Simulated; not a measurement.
CuO:

```xyz
6
Lattice="4.1609 0.0000 0.0000 0.0000 4.1609 0.0000 0.0000 0.0000 3.8876" Properties=species:S:1:pos:R:3 pbc="T T T"
Cu    2.0805    0.0000    1.9438
Cu    0.0000    2.0805    1.9438
Cu    0.0000    0.0000    0.0000
O     0.0000    0.0000    1.9438
O     2.0805    0.0000    0.0000
O     0.0000    2.0805    0.0000
```

Measurements of this composition are mostly on another form, of space group No. 15.

```yaml
Program: an electronic-structure code
Task: relaxation of cell and atoms
Functional: PBEsol
Potentials_or_basis: built-in PAW
Cutoff: "420 eV (not typed: the program's choice for these potentials)"
k_mesh: 7 × 7 × 7
Occupations: fermi-dirac, width 0.05 eV
Spin: no spin polarisation
```

At the start: volume 11.22 Å³/atom.

Task: Where does the relaxation end?

Result: It ends after 8 steps and the volume is 10.81 Å³/atom (-3.6 %); space group P4/mmm (No. 123, to 0.05 Å).

The path:
| step | energy change (eV) | largest force (eV/Å) | volume (Å³) |
| --- | --- | --- | --- |
| 1 | 0.0000 | 0.0000 | 67.31 |
| 2 | -0.0351 | 0.0000 | 66.16 |
| 3 | -0.0522 | 0.0000 | 64.88 |
| 4 | -0.0518 | 0.0000 | 64.96 |
| 5 | -0.0518 | 0.0000 | 64.98 |
| 6 | -0.0431 | 0.0000 | 64.98 |
| 7 | -0.0435 | 0.0000 | 64.88 |
| 8 | -0.0432 | 0.0000 | 64.88 |

Final structure:
```cif
data_structure
_symmetry_space_group_name_H-M 'P 1'
_symmetry_Int_Tables_number 1
_cell_length_a 4.1105
_cell_length_b 4.1105
_cell_length_c 3.8401
_cell_angle_alpha 90.000
_cell_angle_beta 90.000
_cell_angle_gamma 90.000
_cell_volume 64.88
loop_
_atom_site_label
_atom_site_type_symbol
_atom_site_fract_x
_atom_site_fract_y
_atom_site_fract_z
_atom_site_occupancy
Cu1 Cu 0.50000 0.00000 0.50000 1
Cu2 Cu 0.00000 0.50000 0.50000 1
Cu3 Cu 0.00000 0.00000 0.00000 1
O1 O 0.00000 0.00000 0.50000 1
O2 O 0.50000 0.00000 0.00000 1
O3 O 0.00000 0.50000 0.00000 1
```

Caveat: the plane-wave basis is chosen anew once the cell has moved, so the energies of steps on either side of that aren't comparable; the pressure holds a Pulay correction of +0.7 GPa for the finite cutoff; an odd number of electrons without spin polarisation forces a metal; a magnetic or distorted state may lie lower; the run has no spin polarisation; the PAW data sets come from PBE, with cores solved anew for the run's functional, which leaves a small shift of forces and pressure.

Run time: the PBEsol cell relaxation behind this (6 atoms in its input) took 55 s (wall time) on 2 threads of Arm Neoverse N1, with a peak memory of 0.4 GiB. Command: `dft run input.yaml --threads 2 --pin off --max-ram 5632MiB --backend cpu --events-out ev --progress --plain --runs-dir out`. The host was shared, so the time is rough. The program was a development build.
